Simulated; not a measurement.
# Convergence test, NbIr$_{3}$

Level of theory: DFT PBE, scalar-relativistic, plane waves, PAW.

```
CELL_PARAMETERS angstrom
3.89086 0.02149 0.00354
0.02149 3.91676 -0.02955
0.00354 -0.02955 3.91085
ATOMIC_POSITIONS crystal
Nb 0.00896 0.99778 0.00664
Ir 0.98224 0.51034 0.50772
Ir 0.49880 0.03201 0.48740
Ir 0.51723 0.49813 0.99707
```

```
plane-wave cutoff : 420 eV
occupation rule   : Gaussian smearing, 0.1 eV
spin treatment    : unpolarised
```

The atoms stay fixed while the k-point mesh is varied. ΔE is the energy extrapolated to zero smearing, less that of the reference run (8×8×8). The cell was strained and its atoms displaced at random, so that forces don't vanish. The meshes are Γ-centred. Spin–orbit coupling is left out. Pressure is positive in compression.

| mesh | ΔE (meV/atom) | P (GPa) | largest change of a force component (eV/Å) | irreducible points |
| --- | --- | --- | --- | --- |
| 1×1×1 | 3267 | 55.06 | 4.781 | 1 |
| 2×2×2 | 137 | 6.69 | 0.904 | 8 |
| 4×4×4 | 4.91 | 6.22 | 0.111 | 36 |
| 6×6×6 | 1.45 | 6.25 | 0.019 | 112 |
| 8×8×8 | 0.00 | 6.25 | 0.000 | 260 |

Time and hardware: 5 timed runs behind this (PBE single point; inputs of 4 atoms) took 0.61 to 22 s of wall time each (median 3.1 s), on 2 threads (processor not recorded). The program was a development build.
